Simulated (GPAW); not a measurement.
# ZrC (Fm-3m) in GPAW: further runs, part 3 of 3

GPAW 26.7.0.

## Step 6: RPA correlation energy, LDA+U

run.py reads:

```python
import numpy as np
from ase import Atoms
from ase.units import Bohr, Ha
from gpaw import GPAW, PW
from gpaw.hybrids.energy import non_self_consistent_energy
from gpaw.xc.rpa import RPACorrelation

atoms = Atoms(['Zr', 'C'],
              cell=[[0.0, 2.365, 2.365],
                    [2.365, 0.0, 2.365],
                    [2.365, 2.365, 0.0]],
              scaled_positions=[[0.5, 0.5, 0.5],
                                [0.0, 0.0, 0.0]],
              pbc=True)

for x in [1.0]:
    ecuts = np.array([128.0, 160.0, 200])
    a = atoms.copy()
    a.set_cell(atoms.cell * x**(1 / 3), scale_atoms=True)
    calc = GPAW(mode=PW(550),
                xc='LDA',
                kpts={'size': (4, 4, 4), 'gamma': True},
                occupations={'name': 'fermi-dirac', 'width': 0.05},
                setups={'Zr': ':d,2.0'},
                nbands=18,
                convergence={'density': 1e-06},
                maxiter=80,
                txt=f'gs-{x:.2f}.txt')
    a.calc = calc
    dft = a.get_potential_energy(force_consistent=True)
    calc.write(f'gs-{x:.2f}.gpw')
    exx = non_self_consistent_energy(calc, 'EXX').sum()
    calc.diagonalize_full_hamiltonian(nbands=int(a.get_volume() / Bohr**3 * (ecuts[-1] / Ha)**1.5 * 2**0.5 / 3 / np.pi**2 * 1.15) + 30)
    calc.write(f'full-{x:.2f}.gpw', mode='all')
    ec = RPACorrelation(f'full-{x:.2f}.gpw', ecut=ecuts, nfrequencies=8, skip_gamma=True, frequency_scale=2.5, txt=f'rpa-{x:.2f}.txt').calculate()
    slope, ec_inf = np.polyfit(ecuts**-1.5, ec, 1)
    print(f'V = {a.get_volume():.4f} A^3: DFT {dft:.5f}, EXX {exx:.5f}, correlation', *ec.round(5), f'extrapolated {ec_inf:.5f}, total {exx + ec_inf:.5f} eV', flush=True)
```

Potentials or basis: the program's PAW data sets (release 1.2.1) made for this functional, pw.

On the command line:

```
$ OMP_NUM_THREADS=1 python run.py
```

The log of the run:

```text
Using integrator: PointIntegrator
FrequencyDescriptor(from 0.000+0.001j to 0.000+800.000j eV, 8 points)
Nonperiodic BCs:  [False False False]
Using integrator: PointIntegrator
FrequencyDescriptor(from 0.000+0.001j to 0.000+800.000j eV, 8 points)
Nonperiodic BCs:  [False False False]
Integrating chi0 body.

Symmetries of q_c:
    Direct symmetries (Uq -> q): 8
    Indirect symmetries (TUq -> q): 0
In total 8 allowed symmetries.

  ( 1  0  0)  ( 1  0  0)  ( 1  0 -1)  ( 1  0 -1)  ( 0  1  0)  ( 0  1  0)
  ( 1  0 -1)  ( 0  1  0)  ( 1  0  0)  ( 0  1 -1)  ( 1  0  0)  ( 0  1 -1)
  ( 1 -1  0)  ( 0  0  1)  ( 1 -1  0)  ( 0  0 -1)  ( 0  0  1)  (-1  1  0)

  ( 0  1 -1)  ( 0  1 -1)
  ( 1  0 -1)  ( 0  1  0)
  ( 0  0 -1)  (-1  1  0)

18 groups of equivalent kpoints. 71.875% reduction.

Integral kind: hermitian response function
Integrating chi0 body.

Symmetries of q_c:
    Direct symmetries (Uq -> q): 8
    Indirect symmetries (TUq -> q): 0
In total 8 allowed symmetries.

  ( 1  0  0)  ( 1  0  0)  ( 1  0 -1)  ( 1  0 -1)  ( 0  1  0)  ( 0  1  0)
  ( 1  0 -1)  ( 0  1  0)  ( 1  0  0)  ( 0  1 -1)  ( 1  0  0)  ( 0  1 -1)
  ( 1 -1  0)  ( 0  0  1)  ( 1 -1  0)  ( 0  0 -1)  ( 0  0  1)  (-1  1  0)

  ( 0  1 -1)  ( 0  1 -1)
  ( 1  0 -1)  ( 0  1  0)
  ( 0  0 -1)  (-1  1  0)

18 groups of equivalent kpoints. 71.875% reduction.

Integral kind: hermitian response function
Integrating chi0 body.

Symmetries of q_c:
    Direct symmetries (Uq -> q): 8
    Indirect symmetries (TUq -> q): 0
In total 8 allowed symmetries.

  ( 1  0  0)  ( 1  0  0)  ( 1  0 -1)  ( 1  0 -1)  ( 0  1  0)  ( 0  1  0)
  ( 1  0 -1)  ( 0  1  0)  ( 1  0  0)  ( 0  1 -1)  ( 1  0  0)  ( 0  1 -1)
  ( 1 -1  0)  ( 0  0  1)  ( 1 -1  0)  ( 0  0 -1)  ( 0  0  1)  (-1  1  0)
[... 274 lines left out ...]
Symmetries of q_c:
    Direct symmetries (Uq -> q): 12
    Indirect symmetries (TUq -> q): 0
In total 12 allowed symmetries.

  ( 1  0  0)  ( 1  0  0)  ( 0  1  0)  ( 0  1  0)  ( 0  0  1)  ( 0  0  1)
  ( 0  1  0)  ( 0  0  1)  ( 1  0  0)  ( 0  0  1)  ( 1  0  0)  ( 0  1  0)
  ( 0  0  1)  ( 0  1  0)  ( 0  0  1)  ( 1  0  0)  ( 0  1  0)  ( 1  0  0)

  ( 0  0 -1)  ( 0  0 -1)  ( 0 -1  0)  ( 0 -1  0)  (-1  0  0)  (-1  0  0)
  ( 0 -1  0)  (-1  0  0)  ( 0  0 -1)  (-1  0  0)  ( 0  0 -1)  ( 0 -1  0)
  (-1  0  0)  ( 0 -1  0)  (-1  0  0)  ( 0  0 -1)  ( 0 -1  0)  ( 0  0 -1)

13 groups of equivalent kpoints. 79.6875% reduction.

Integral kind: hermitian response function
Integrating chi0 body.

Symmetries of q_c:
    Direct symmetries (Uq -> q): 12
    Indirect symmetries (TUq -> q): 0
In total 12 allowed symmetries.

  ( 1  0  0)  ( 1  0  0)  ( 0  1  0)  ( 0  1  0)  ( 0  0  1)  ( 0  0  1)
  ( 0  1  0)  ( 0  0  1)  ( 1  0  0)  ( 0  0  1)  ( 1  0  0)  ( 0  1  0)
  ( 0  0  1)  ( 0  1  0)  ( 0  0  1)  ( 1  0  0)  ( 0  1  0)  ( 1  0  0)

  ( 0  0 -1)  ( 0  0 -1)  ( 0 -1  0)  ( 0 -1  0)  (-1  0  0)  (-1  0  0)
  ( 0 -1  0)  (-1  0  0)  ( 0  0 -1)  (-1  0  0)  ( 0  0 -1)  ( 0 -1  0)
  (-1  0  0)  ( 0 -1  0)  (-1  0  0)  ( 0  0 -1)  ( 0 -1  0)  ( 0  0 -1)

13 groups of equivalent kpoints. 79.6875% reduction.

Integral kind: hermitian response function
```

The run converged, but some of its settings lie outside the range that counts as converged, so its numbers aren't taken as properties of the crystal.

What came out:

- Free energy: -18.5127 eV
- Band gap on the k mesh, mean-field level: none (metal or under the smearing width)

Caveat: the k mesh is coarse (spacing up to 0.58 Å⁻¹), so the values aren't converged; the response cutoff is short for absolute correlation energies; response on these states lacks terms of the Hamiltonian; RPA of a metal hangs on this mesh; U without spin polarisation on a metal has little footing; the U is typed as a test and isn't derived for this compound.

## Step 7: The runs side by side

```csv
task,level,potentials or basis,spin,k mesh,cutoff (eV),smearing,band path,band points,spin axis theta (degrees),spin axis phi (degrees),soc after scf,mesh quality,gap on the mesh (eV),pressure (GPa)
equation of state,PBEsol,"PAW data sets generated in the run's folder for this functional, pw",off,8 × 8 × 8,800,fermi-dirac 0.05 eV,-,-,-,-,-,not flagged,-,-
band structure,PBE,"GPAW PAW data sets (gpaw-data 1.2.1), pw","SOC, no magnetisation",8 × 8 × 8,800,fermi-dirac 0.05 eV,"GXWKGLUWLK,UX",100,54.7,45,second variation,not flagged,-,-3.9
Fermi surface,AM05,"PAW data sets generated in the run's folder for this functional, pw",off,5 × 5 × 5,680,fermi-dirac 0.01 eV,-,-,-,-,-,coarse,none,-10.3
density of states,LDA,"PAW data sets generated in the run's folder for this functional, pw",off,5 × 5 × 5,680,fermi-dirac 0.01 eV,-,-,-,-,-,coarse,none,-14.0
```

Alike in all rows: cell as given.

Caveats: some runs use coarse meshes; the cutoff is short for stress and forces, so pressures can be off by a GPa or more (some runs); spin-orbit coupling was added after a scalar SCF, so levels and gaps hold it while energy, forces, pressure and moments don't (some runs); this program's spin-orbit splittings come out too wide for heavy elements (some runs).

Total energies depend on the potentials used, so only differences within one code and one set of settings carry meaning.
